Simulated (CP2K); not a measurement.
NbRu:

```
Ru Nb
1.0
     3.00000    0.00000    0.00000
     0.00000    3.00000    0.00000
     0.00000    0.00000    3.38000
Ru Nb
1 1
Cartesian
  1.5000 1.5000 1.6900
  0.0000 0.0000 0.0000
```

| Quantity | Value |
| --- | --- |
| Program | CP2K 2026.2 |
| Task | relaxation of cell and atoms |
| Functional | PBEsol |
| Potentials or basis | POTENTIAL_UZH Ru GTH-PBE-q16, Nb GTH-PBE-q13; TZVP-MOLOPT-PBE-GTH basis |
| Density cutoff | 6123 eV |
| k mesh | 7 × 7 × 6 |
| Occupations | fermi-dirac, width 0.05 eV |
| Spin | no spin polarisation |

At the start: pressure 7.7 GPa; volume 15.21 Å³/atom.

Q: How do energy, volume and symmetry change on relaxing?

A: Over 9 steps the energy falls by 16.5 meV/atom and the volume is 15.65 Å³/atom (+2.9 %); space group P4/mmm (No. 123, to 0.05 Å).

The path:
```
step  energy change (eV)  largest force (eV/Å)  volume (Å³)
   1              0.0000                0.0000        30.42
   2             -0.0074                0.0000        30.57
   3             -0.0271                0.0000        31.38
   4             -0.0276                0.0000        31.41
   5             -0.0310                0.0000        31.49
   6             -0.0324                0.0000        31.43
   7             -0.0329                0.0000        31.31
   8             -0.0329                0.0000        31.29
   9             -0.0329                0.0000        31.29
```

Final structure:
```yaml
crystal:
  lattice:
    - [3.05941, 0.00000, 0.00000]
    - [0.00000, 3.05941, 0.00000]
    - [0.00000, 0.00000, 3.34303]
  atoms:
    - { symbol: Ru, position: [0.50000, 0.50000, 0.50000] }
    - { symbol: Nb, position: [0.00000, 0.00000, 0.00000] }
```

Caveat: the potentials were made for another functional, which shifts forces and pressure; the basis of atomic orbitals isn't converged, which shifts pressures, moduli and gaps.

The PBEsol cell relaxation behind this (2 atoms in its input) needed 14 min on one thread of Intel Xeon Platinum 8259CL (Skylake/Cascade Lake). Command: `OMP_NUM_THREADS=1 cp2k.psmp -i nbru_vcrelax.inp -o nbru_vcrelax.out`. The host was shared, so the time is rough.
